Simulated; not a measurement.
What does the program print for the nuclei with this input?

The cell is a Materials Project structure (computed, not necessarily an observed phase), taken as it stands.

```yaml
crystal:
  lattice:
    - [3.4305, -3.885124, 0.0]
    - [3.4305, 3.885124, 0.0]
    - [-2.987124, 0.0, 6.890414]
  atoms:
    - { symbol: V, position: [0.055244, 0.517779, 0.537829] }
    - { symbol: V, position: [0.517779, 0.055244, 0.037829] }
    - { symbol: P, position: [0.07154, 0.921345, 0.249547] }
    - { symbol: P, position: [0.921345, 0.07154, 0.749547] }
    - { symbol: O, position: [0.763125, 0.840587, 0.128026] }
    - { symbol: O, position: [0.153613, 0.228368, 0.365257] }
    - { symbol: O, position: [0.228368, 0.153613, 0.865257] }
    - { symbol: O, position: [0.840587, 0.763125, 0.628026] }
    - { symbol: O, position: [0.863597, 0.2449, 0.609162] }
    - { symbol: O, position: [0.741086, 0.128678, 0.882228] }
    - { symbol: O, position: [0.128678, 0.741086, 0.382228] }
    - { symbol: O, position: [0.2449, 0.863597, 0.109162] }
    - { symbol: O, position: [0.331072, 0.628537, 0.71995] }
    - { symbol: O, position: [0.628537, 0.331072, 0.21995] }
kpoints:
  mp_grid: { grid: [4, 4, 3] }
scf:
  occupations: { method: fermi_dirac, width: 0.02 }
hamiltonian:
  xc: pbe
  pseudopotentials: { kind: paw }
output:
  forces: true
  stress: true
  populations: true
  efg:
    quadrupole_moments_barn: { V: -0.052, O: -0.02558 }
    contact_densities: true
  write_density: true
  write_potential: true
  elf: true
  volumetric_format: npy
```

```sh
dft run input.yaml --threads 1 --pin off --max-ram 2560MiB --backend cpu --events-out ev --progress --plain --runs-dir out
```

Of the output, the block on the nuclei alone is shown; the set-up, the SCF iterations, energies, forces and stress are cut. One atom of each set with nearly equal values is shown.

```
--- PAW observables at the nuclei: V_zz in 10²¹ V/m², potentials from the cell's mean, atoms counted from 1 ---
  atom   1  V  V_zz =    +2.335066   η = 0.4971   by run symmetry: allowed   C_q = -2.9360 MHz
            electrostatic potential = -2683.310524 V   contact ρ = 66015.415798 e/Å³
  atom   3  P  V_zz =    +0.454748   η = 0.7156   by run symmetry: allowed
            electrostatic potential = -1487.299570 V   contact ρ = 16007.057626 e/Å³
  atom   5  O  V_zz =    +9.740639   η = 0.2285   by run symmetry: allowed   C_q = -6.0248 MHz
            electrostatic potential = -618.903068 V   contact ρ = 2156.950569 e/Å³
  atom   6  O  V_zz =   +10.106122   η = 0.2099   by run symmetry: allowed   C_q = -6.2509 MHz
            electrostatic potential = -619.043761 V   contact ρ = 2156.373601 e/Å³
  atom   9  O  V_zz =   +10.089390   η = 0.1138   by run symmetry: allowed   C_q = -6.2405 MHz
            electrostatic potential = -618.828864 V   contact ρ = 2156.436770 e/Å³
  atom  10  O  V_zz =   +10.797056   η = 0.1060   by run symmetry: allowed   C_q = -6.6782 MHz
            electrostatic potential = -618.964392 V   contact ρ = 2155.829214 e/Å³
  atom  13  O  V_zz =    -1.075429   η = 0.1373   by run symmetry: allowed   C_q = +0.6652 MHz
            electrostatic potential = -618.512771 V   contact ρ = 2162.656615 e/Å³
```

Hardware: 1 thread of Arm Neoverse V2 (aarch64; 8 cores open to the job, memory cap 2.5 GiB, no GPU), a shared host with a load of 0.2 a core. Wall time 31 s, CPU time 31 s, peak memory 0.47 GiB.

The largest force is 1.5 eV/Å, so the atoms aren't at the calculated equilibrium and relaxing them would move these values.
